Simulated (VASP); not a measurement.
A calculation with VASP 6.6.1 of GaHO2 (ASE script, structure typed inline):

The input run.py:

```python
from ase import Atoms
from ase.calculators.vasp import Vasp
from ase.dft.bandgap import bandgap

atoms = Atoms(
    ['Ga', 'Ga', 'O', 'O', 'O', 'O', 'H', 'H'],
    cell=[[2.96465307, 0.0, 0.0], [0.0, 4.33355558, 0.0], [0.0, 0.0, 4.90006945]],
    scaled_positions=[[0.0, 0.77524548, 0.00125106], [0.5, 0.22475452, 0.50125106], [0.5, 0.00880001, 0.85025605], [0.0, 0.99119999, 0.35025605], [0.5, 0.49504401, 0.14304534], [0.0, 0.50495599, 0.64304534], [0.0, 0.69493496, 0.51874755], [0.5, 0.30506504, 0.01874755]],
    pbc=True,
)
calc = Vasp(
    directory='calc',
    xc='pbe',
    pp='PBE',
    setups='gw',
    prec='Accurate',
    encut=550,
    ediff=1e-06,
    ismear=0,
    sigma=0.02,
    lreal=False,
    lasph=True,
    nelm=100,
    algo='Normal',
    isif=2,
    lwave=False,
    lcharg=True,
    lelf=True,
    lvhar=True,
    kpts=[9, 6, 6],
    gamma=True,
    nbands=36,
)
atoms.calc = calc

print('energy (eV):', atoms.get_potential_energy())
print('free energy (eV):', atoms.get_potential_energy(force_consistent=True))
print('forces (eV/A):')
print(atoms.get_forces())
print('stress (eV/A^3, Voigt):', atoms.get_stress())
print('Fermi level (eV):', calc.get_fermi_level())
gap, top, bottom = bandgap(calc)
print('band gap (eV):', gap, 'from (spin, k, band)', top, 'to', bottom)
```

Potentials or basis: VASP PAW PBE potentials, release 64 (Ga_d_GW, O_GW, H_GW).

Launch:

```sh
$ python run.py
```

The cell comes from a database or a generator and needn't be the stable form of this composition.

Task: Write the same calculation in another form: native input, structure from a POSCAR.

Result: As run:

The input INCAR:

```
SYSTEM = GaHO2
PREC     = Accurate       ! precision mode
ENCUT    = 550            ! plane-wave cutoff, eV
EDIFF    = 1E-6           ! SCF threshold, eV
ISMEAR   = 0              ! smearing method
SIGMA    = 0.02           ! smearing width, eV
LREAL    = .FALSE.        ! projectors in reciprocal space
LASPH    = .TRUE.         ! aspherical terms in the spheres
NELM     = 80             ! most SCF steps
ALGO     = Normal         ! electronic algorithm
ISIF     = 2              ! what is computed and relaxed
LWAVE    = .FALSE.        ! write WAVECAR
LCHARG   = .TRUE.         ! write CHGCAR
GGA      = PE             ! functional
LELF     = .TRUE.         ! ELF
LVHAR    = .TRUE.       
NBANDS   = 36             ! bands
```

KPOINTS

```
Automatic mesh
0
G
  9 6 6
  0 0 0
```

The input POSCAR:

```
GaHO2
1.0
    2.9646530700      0.0000000000      0.0000000000
    0.0000000000      4.3335555800      0.0000000000
    0.0000000000      0.0000000000      4.9000694500
Ga O H
2 4 2
Direct
    0.0000000000      0.7752454800      0.0012510600
    0.5000000000      0.2247545200      0.5012510600
    0.5000000000      0.0088000100      0.8502560500
    0.0000000000      0.9911999900      0.3502560500
    0.5000000000      0.4950440100      0.1430453400
    0.0000000000      0.5049559900      0.6430453400
    0.0000000000      0.6949349600      0.5187475500
    0.5000000000      0.3050650400      0.0187475500
```

Potentials or basis: VASP PAW PBE potentials, release 64 (Ga_d_GW, O_GW, H_GW).

Run with:

```bash
$ cat potpaw_PBE.64/Ga_d_GW/POTCAR potpaw_PBE.64/O_GW/POTCAR potpaw_PBE.64/H_GW/POTCAR > POTCAR
$ mpirun -np 1 vasp_std > vasp.out
```

Both were run:

|  | ASE script, structure typed inline | native input, structure from a POSCAR |
| --- | --- | --- |
| Pressure | 7.5 GPa | 7.5 GPa |
| Largest force | 0.282 eV/Å | 0.282 eV/Å |
| Band gap on the k mesh | 3.41 eV, direct | 3.41 eV, direct |

Keys that steer only the numerical path or the files written may differ.

Time and hardware: of two timed runs behind this (PBE single point; inputs of 8 atoms), the shorter took 5.2 min of wall time and the longer 5.4 min, on one MPI rank of AMD EPYC 7R43 (Zen 3). The hosts were shared, so the times are rough.
